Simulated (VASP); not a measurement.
# CuO (Tenorite) (C2/c) in VASP: notebook

One crystal, CuO (Tenorite), is run at these levels: LDA; tasks: single point.

Everything below comes from runs of VASP 6.6.1. Logs are shortened: lines on timing, memory, paths and dates and some standing lists are left out, and cuts for length are marked.

### 1 The crystal as given

It takes space group C2/c (No. 15, monoclinic). The conventional cell has a = 4.637 Å, b = 3.389 Å, c = 5.026 Å, α = 90.00°, β = 99.54°, γ = 90.00°. Around Cu (site symmetry -1) lie 4 O at 1.89 to 1.95 Å. O (site symmetry 2) is surrounded by 4 Cu at 1.89 to 1.95 Å.

### 2 Single point, LDA

INCAR

```
ALGO     = Fast           # electronic algorithm
EDIFF    = 1E-7           # SCF threshold, eV
ENCUT    = 520            # plane-wave cutoff, eV
ISIF     = 2              # what is computed and relaxed
ISMEAR   = -1             # smearing method
LASPH    = True           # aspherical terms in the spheres
LCHARG   = False          # write CHGCAR
LREAL    = False          # projectors in reciprocal space
LWAVE    = False          # write WAVECAR
NBANDS   = 25             # bands
NELM     = 100            # most SCF steps
PREC     = Accurate       # precision mode
SIGMA    = 0.05           # smearing width, eV
```

KPOINTS

```
Automatic mesh
0
Gamma
  10 10 6
  0.5 0.5 0.5
```

POSCAR

```
CuO
1.0
    2.3185353802     -1.6942635266      0.0019778502
    2.3185353802      1.6942635266      0.0019778502
   -0.8372927244      0.0000000000      4.9562252896
Cu O
2 2
Direct
    0.0000000000      0.5000000000      0.0000000000
    0.5000000000      0.0000000000      0.5000000000
    0.5635114847      0.4364885153      0.2500000000
    0.4364885153      0.5635114847      0.7500000000
```

Potentials or basis: VASP PAW LDA potentials, release 64 (Cu, O).

The run is started by

```sh
$ cat potpaw_LDA.64/Cu/POTCAR potpaw_LDA.64/O/POTCAR > POTCAR
$ mpirun -np 1 vasp_std > vasp.out
```

OUTCAR:

```text
EDIFF = 1E-7
   ENCUT = 520
   ISIF = 2
   ISMEAR = -1
   LASPH = True
   LREAL = False
   NELM = 100
   PREC = Accurate

 ion  position               nearest neighbor table
   1  0.000  0.500  0.000-   3 1.89   4 1.89   4 1.95   3 1.95
   2  0.500  0.000  0.500-   4 1.89   3 1.89   4 1.95   3 1.95
   3  0.564  0.436  0.250-   2 1.89   1 1.89   2 1.95   1 1.95
   4  0.436  0.564  0.750-   1 1.89   2 1.89   2 1.95   1 1.95

  LATTYP: Found a base centered monoclinic cell.
 ALAT       =     4.6370724476
 B/A-ratio  =     0.7307470589
 C/A-ratio  =     1.0839711702
 COS(beta)  =    -0.1657360545

  Lattice vectors:

 A1 = (   2.3185353802,  -1.6942635266,   0.0019778502)
 A2 = (   2.3185353802,   1.6942635266,   0.0019778502)
 A3 = (  -0.8372927244,   0.0000000000,   4.9562252896)

Analysis of symmetry for initial positions (statically):
=====================================================================
 Subroutine PRICEL returns:
 Original cell was already a primitive cell.

 Routine SETGRP: Setting up the symmetry group for a
 base centered monoclinic supercell.

 Subroutine GETGRP returns: Found  4 space group operations
 (whereof  2 operations were pure point group operations)
 out of a pool of  4 trial point group operations.

The static configuration has the point symmetry S_2 .
 The point group associated with its full space group is C_2h.

Analysis of symmetry for dynamics (positions and initial velocities):
=====================================================================
 Subroutine PRICEL returns:
 Original cell was already a primitive cell.

 Routine SETGRP: Setting up the symmetry group for a
 base centered monoclinic supercell.

 Subroutine GETGRP returns: Found  4 space group operations
 (whereof  2 operations were pure point group operations)
 out of a pool of  4 trial point group operations.

The dynamic configuration has the point symmetry S_2 .
 The point group associated with its full space group is C_2h.

 Subroutine INISYM returns: Found  4 space group operations
 (whereof  2 operations are pure point group operations),
 and found     1 'primitive' translations

----------------------------------------------------------------------------------------

                                     Primitive cell

  volume of cell :      38.9438

  direct lattice vectors                    reciprocal lattice vectors
     2.318535380 -1.694263527  0.001977850     0.215622310 -0.295113477  0.036426712
     2.318535380  1.694263527  0.001977850     0.215622310  0.295113477  0.036426712
    -0.837292724  0.000000000  4.956225290    -0.000172094  0.000000000  0.201737380

  length of vectors
     2.871609151  2.871609151  5.026452847     0.367303485  0.367303485  0.201737454

  position of ions in fractional coordinates (direct lattice)
     0.000000000  0.500000000  0.000000000
     0.500000000  0.000000000  0.500000000
     0.563511485  0.436488515  0.250000000
     0.436488515  0.563511485  0.750000000

  ion indices of the primitive-cell ions
   primitive index   ion index
                 1           1
                 2           2
                 3           3
                 4           4

----------------------------------------------------------------------------------------

 KPOINTS: Automatic mesh

Automatic generation of k-mesh.
 Grid dimensions read from file:
 generate k-points for:   10   10    6

 Generating k-lattice:

  Cartesian coordinates                     Fractional coordinates (reciprocal lattice)
     0.021562231 -0.029511348  0.003642671     0.100000000 -0.000000000  0.000000000
     0.021562231  0.029511348  0.003642671    -0.000000000  0.100000000  0.000000000
    -0.000028682  0.000000000  0.033622897     0.000000000  0.000000000  0.166666667

  Length of vectors
     0.036730348  0.036730348  0.033622909

  Shift w.r.t. Gamma in fractional coordinates (k-lattice)
     0.500000000  0.500000000  0.500000000

 Subroutine IBZKPT returns following result:
 ===========================================

 Found    165 irreducible k-points:

 Following reciprocal coordinates:
            Coordinates               Weight
  0.050000  0.050000  0.083333      2.000000
  0.150000  0.050000  0.083333      4.000000
  0.250000  0.050000  0.083333      4.000000
  0.350000  0.050000  0.083333      4.000000
  0.450000  0.050000  0.083333      4.000000
 -0.450000  0.050000  0.083333      4.000000
[... 16 lines left out ...]
 -0.450000  0.250000  0.083333      4.000000
 -0.350000  0.250000  0.083333      4.000000
 [... further k-points ...]
   k-points           NKPTS =    165   k-points in BZ     NKDIM =    165   number of bands    NBANDS=     25
   number of dos      NEDOS =    301   number of ions     NIONS =      4
   total plane-waves  NPLWV =  23040
   dimension x,y,z NGX =    24 NGY =   24 NGZ =   40
   dimension x,y,z NGXF=    48 NGYF=   48 NGZF=   80
   ions per type =               2   2
   NGX,Y,Z   is equivalent  to a cutoff of  13.89, 13.89, 13.23 a.u.
   NGXF,Y,Z  is equivalent  to a cutoff of  27.79, 27.79, 26.46 a.u.
 SYSTEM =  unknown system
   PREC   = accura    normal or accurate (medium, high low for compatibility)
   ISTART =      0    job   : 0-new  1-cont  2-samecut
   ICHARG =      2    charge: 1-file 2-atom 10-const
   ISPIN  =      1    spin polarized calculation?
   LNONCOLLINEAR =      F non collinear calculations
   LSORBIT =      F    spin-orbit coupling
   LASPH  =      T    aspherical Exc in radial PAW
   ENCUT  =  520.0 eV  38.22 Ry    6.18 a.u.   5.34  5.34  9.35*2*pi/ulx,y,z
   NELM   =    100;   NELMIN=  2; NELMDL= -5     # of ELM steps
   EDIFF  = 0.1E-06   stopping-criterion for ELM
   LREAL  =      F    real-space projection
   EDIFFG = 0.1E-05   stopping-criterion for IOM
   NSW    =      0    number of steps for IOM
   IBRION =     -1    ionic relax: 0-MD 1-quasi-New 2-CG
   NFREE  =      0    steps in history (QN), initial steepest desc. (CG)
   ISIF   =      2    stress and relaxation
   ISYM   =      2    0-nonsym 1-usesym 2-fastsym
   POTIM  = 0.5000    time-step for ionic-motion
   TEBEG  =    0.0;   TEEND  =   0.0 temperature during run
   PSTRESS=    0.0 pullay stress
   NELECT =      34.0000    total number of electrons
   NUPDOWN=      -1.0000    fix difference up-down
   EMIN   =  10.00;   EMAX   =-10.00  energy-range for DOS
   EFERMI =   0.00;   METHOD = LEGACY
   ISMEAR =    -1;   SIGMA  =   0.05  broadening in eV -4-tet -1-fermi 0-gaus
   EFERMI_NEDOS =   21; number of points for ismear=-14 and -15
   IALGO  =     68    algorithm
   IMIX   =      4    mixing-type and parameters
     AMIX     =   0.40;   BMIX     =  1.00
     AMIX_MAG =   1.60;   BMIX_MAG =  1.00
  volume/ion in A,a.u.               =       9.74        65.70
  Fermi-wavevector in a.u.,A,eV,Ry     =   1.564666  2.956790 33.309515  2.448180
  Thomas-Fermi vector in A             =   2.667256
   LORBIT       =      0    0 simple, 1 ext, 2 COOP (PROOUT), +10 PAW based schemes
   GGA     = CA    functional components
   LHFCALC =     F    Hartree Fock is set to
   AEXX    =    0.0000 exact exchange contribution
   IVDW    =     0    specifies the selected vdW correction
   LEPSILON=     F    determine dielectric tensor
   LRPA    =     F    only Hartree local field effects (RPA)
 non-spin polarized calculation
 RMM-DIIS sequential band-by-band and
  energy-cutoff  :      520.00
  volume of cell :       38.94
 maximum number of plane-waves:      1070
 NGX is ok and might be reduce to    24
   NGX = 11   NGY = 11   NGZ = 19

 number of electron      33.9999990 magnetization

 Free energy of the ion-electron system (eV)
  ---------------------------------------------------
  ext. energy  EPLUGINS =         0.00000000
  ---------------------------------------------------
  free energy    TOTEN  =       -23.22332223 eV

  energy without entropy =      -23.20660038  energy(sigma->0) =      -23.21496130

 E-fermi :   6.0065     XC(G=0): -12.6488

 val. band max:        6.0033601543   @ k =  -0.3500   0.0500   0.0833
 cond. band min:       6.0358050064   @ k =  -0.3500   0.1500   0.4167
 fundamental gap:      0.0324448520
 Fermi energy:         6.0065114402

 k-point     1 :       0.0500    0.0500    0.0833
  band No.  band energies     occupation
      1     -14.0793      2.00000
      2     -12.5855      2.00000
      3      -2.6064      2.00000
      4      -0.0363      2.00000
      5       0.4280      2.00000
      6       1.9909      2.00000
[... 17 lines left out ...]
     24      21.8911      0.00000
     25      22.5819      0.00000

 k-point     2 :       0.1500    0.0500    0.0833
  band No.  band energies     occupation
      1     -13.9434      2.00000
      2     -12.5573      2.00000
      3      -2.4027      2.00000
      4      -0.0438      2.00000
      5       0.4077      2.00000
      6       0.9672      2.00000
[... 17 lines left out ...]
     24      21.8832      0.00000
     25      22.4019      0.00000

 k-point     3 :       0.2500    0.0500    0.0833
  band No.  band energies     occupation
      1     -13.7038      2.00000
      2     -12.4902      2.00000
      3      -2.0744      2.00000
      4      -0.2162      2.00000
      5      -0.0431      2.00000
      6       0.3882      2.00000
[... 17 lines left out ...]
     24      20.6912      0.00000
     25      22.2683      0.00000

 k-point     4 :       0.3500    0.0500    0.0833
  band No.  band energies     occupation
      1     -13.4409      2.00000
      2     -12.4083      2.00000
      3      -1.7607      2.00000
      4      -1.1041      2.00000
      5      -0.0861      2.00000
      6       0.3560      2.00000
[... 17 lines left out ...]
     24      19.6191      0.00000
     25      21.8774      0.00000
[... 477 lines left out ...]
 k-point    22 :       0.4500    0.2500    0.0833
  band No.  band energies     occupation
      1     -13.0159      2.00000
      2     -12.3369      2.00000
      3      -1.4591      2.00000
      4      -1.0650      2.00000
      5       0.0170      2.00000
      6       0.2469      2.00000
[... 17 lines left out ...]
     24      18.8671      0.00000
     25      20.2997      0.00000

 k-point    23 :      -0.4500    0.2500    0.0833
  band No.  band energies     occupation
      1     -12.9609      2.00000
      2     -12.2958      2.00000
      3      -1.4875      2.00000
      4      -0.9821      2.00000
      5      -0.1856      2.00000
      6       0.0296      2.00000
[... 17 lines left out ...]
     24      18.8220      0.00000
     25      19.7897      0.00000

 k-point    24 :      -0.3500    0.2500    0.0833
  band No.  band energies     occupation
      1     -13.0620      2.00000
      2     -12.2937      2.00000
      3      -1.1450      2.00000
      4      -1.0348      2.00000
      5      -0.3533      2.00000
      6      -0.1725      2.00000
[... 17 lines left out ...]
     24      18.9640      0.00000
     25      19.7342      0.00000

 [... further k-points ...]

------------------------ aborting loop because EDIFF is reached ----------------------------------------

  FORCE on cell =-STRESS in cart. coord.  units (eV):
  Direction    XX          YY          ZZ          XY          YZ          ZX
  --------------------------------------------------------------------------------------
  -------------------------------------------------------------------------------------
  Total       -0.3624787      0.7338036      0.4103194      0.0000000      0.0000000      0.4148923
  in kB      -14.9126482     30.1892349     16.8808495      0.0000000      0.0000000     17.0689839
  external PRESSURE =      10.7191454 kB  Pullay stress =       0.0000000 kB

 VOLUME and BASIS-vectors are now :
 -----------------------------------------------------------------------------
  energy-cutoff  :      520.00
  volume of cell :       38.94
      direct lattice vectors                 reciprocal lattice vectors
     2.318535380 -1.694263527  0.001977850     0.215622310 -0.295113477  0.036426712
     2.318535380  1.694263527  0.001977850     0.215622310  0.295113477  0.036426712
    -0.837292724  0.000000000  4.956225290    -0.000172094  0.000000000  0.201737380

 POSITION                                       TOTAL-FORCE (eV/Angst)
 -----------------------------------------------------------------------------------
      1.15927      0.84713      0.00099         0.000000      0.000000     -0.000000
      0.74062     -0.84713      2.47910         0.000000      0.000000     -0.000000
      2.10921     -0.21521      1.24103        -0.000000     -0.062982      0.000000
      1.69057      0.21521      3.71915         0.000000      0.062982     -0.000000
 -----------------------------------------------------------------------------------
    total drift:                                0.000000     -0.000000     -0.000000

  FREE ENERGIE OF THE ION-ELECTRON SYSTEM (eV)
  ---------------------------------------------------
  free  energy   TOTEN  =       -23.2233222261 eV

  energy  without entropy=      -23.2066003821  energy(sigma->0) =      -23.21496130
```

Wall time 62 s (1 thread of Intel Xeon 6975P-C (Granite Rapids), shared host); peak memory 0.24 GiB.

What came out:

| Quantity | Value |
| --- | --- |
| Free energy | -23.2233 eV |
| Pressure | 1.1 GPa |
| Largest force | 0.063 eV/Å |
| Band gap on the k mesh | none (metal or under the smearing width) |

Forces in eV/Å, atoms in the order of the input:
```
Cu   0.000  0.000  0.000
Cu   0.000  0.000  0.000
O    0.000 -0.063  0.000
O    0.000  0.063  0.000
```

Caveat: the run has no spin polarisation; semilocal functionals often make such compounds metallic where correlation or magnetic order opens a gap, which also shifts bond lengths. With open d or f shells a metallic result of LDA can be an artefact of self-interaction; +U or a hybrid may open a gap.

### 3 Single point, LDA

This run uses another cell than the first one, of 10.13 Å³/atom, 1.041 times its volume.

INCAR

```
PREC = Accurate
ENCUT = 520
EDIFF = 1E-7
ISMEAR = -1
SIGMA = 0.05
LREAL = F
LASPH = T
NELM = 100
ALGO = Fast
ISIF = 2
LWAVE = F
LCHARG = F
NBANDS = 25
```

KPOINTS is that of step 2.

POSCAR

```
CuO
1.0
    2.3418500000     -1.7113000000      0.0000000000
    2.3418500000      1.7113000000      0.0000000000
   -0.8500270000      0.0000000000      5.0578690000
Cu O
2 2
Direct
    0.0000000000      0.5000000000      0.0000000000
    0.5000000000      0.0000000000      0.5000000000
    0.5816000000      0.4184000000      0.2500000000
    0.4184000000      0.5816000000      0.7500000000
```

Potentials or basis: VASP PAW LDA potentials, release 64 (Cu, O).

The run is started by

```sh
$ cat potpaw_LDA.64/Cu/POTCAR potpaw_LDA.64/O/POTCAR > POTCAR
$ mpirun -np 1 vasp_std > vasp.out
```

It took 65 s on 1 thread of Intel Xeon 6975P-C (Granite Rapids), shared host; peak memory 0.24 GiB.

It converged, with:

| Property | Result |
| --- | --- |
| Free energy | -23.1567 eV |
| Pressure | -8.8 GPa |
| Largest force | 0.431 eV/Å |
| Band gap on the k mesh | none (metal or under the smearing width) |

Forces on the atoms (eV/Å):
```
Cu   0.000  0.000  0.000
Cu   0.000  0.000  0.000
O    0.000  0.431  0.000
O    0.000 -0.431  0.000
```

Stress tensor (GPa, compression positive):
```
 -9.67   0.00   0.26
  0.00  -5.19   0.00
  0.26   0.00 -11.53
```

Levels at points of the mesh, in eV from the Fermi level:
```csv
k point,band 13,band 14,band 15,band 16,band 17,band 18,band 19,band 20,band 21,band 22
"(0.05, 0.05, 0.08)",-2.22,-2.13,-2.10,-1.68,0.15,0.85,2.04,6.00,8.19,12.98
```

Caveat: the run has no spin polarisation; semilocal functionals often make such compounds metallic where correlation or magnetic order opens a gap, which also shifts bond lengths. With open d or f shells a metallic result of LDA can be an artefact of self-interaction; +U or a hybrid may open a gap.
